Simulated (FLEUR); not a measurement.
Crystal: GeSe.

```xyz
8
Lattice="10.7900 0.0000 0.0000 0.0000 3.8200 0.0000 0.0000 0.0000 4.3800" Properties=species:S:1:pos:R:3 pbc="T T T"
Se    1.5969    0.9550    2.2031
Se    6.9919    0.9550    4.3669
Se    3.7981    2.8650    0.0131
Se    9.1931    2.8650    2.1769
Ge    9.4844    0.9550    0.4643
Ge    4.0894    0.9550    1.7257
Ge    6.7006    2.8650    2.6543
Ge    1.3056    2.8650    3.9157
```

Base run:

```yaml
Program: FLEUR MaX-R8.1 (later development tree)
Functional: LDA (Moruzzi-Janak-Williams)
Potentials_or_basis: all-electron
Basis: FLAPW
Kmax: 3.8 1/bohr
k_mesh: 3 × 7 × 6
Occupations: fermi-dirac, width 0.05 eV
Spin: no spin polarisation
```

Its results: band gap on the k mesh 0.57 eV, indirect (least direct gap 0.68 eV).

**Question.** The run is repeated on the same cell with these changes: functional from LDA (Moruzzi-Janak-Williams) to PW91. What comes out?

**Answer.** Band gap on the k mesh 0.65 eV, indirect (least direct gap 0.74 eV).

A k mesh can miss the band edges.

Cost: of two timed runs behind this (inputs of 8 atoms), the shorter needed 10 min of wall time and the longer 11 min, on one thread of Arm Neoverse V2. Of these: PW91 band structure, 11 min. Launch command: `inpgen -f crystal.txt -profile fastHighL; fleur_MPI; fleur_MPI (bands)`. The hosts were shared with other jobs.
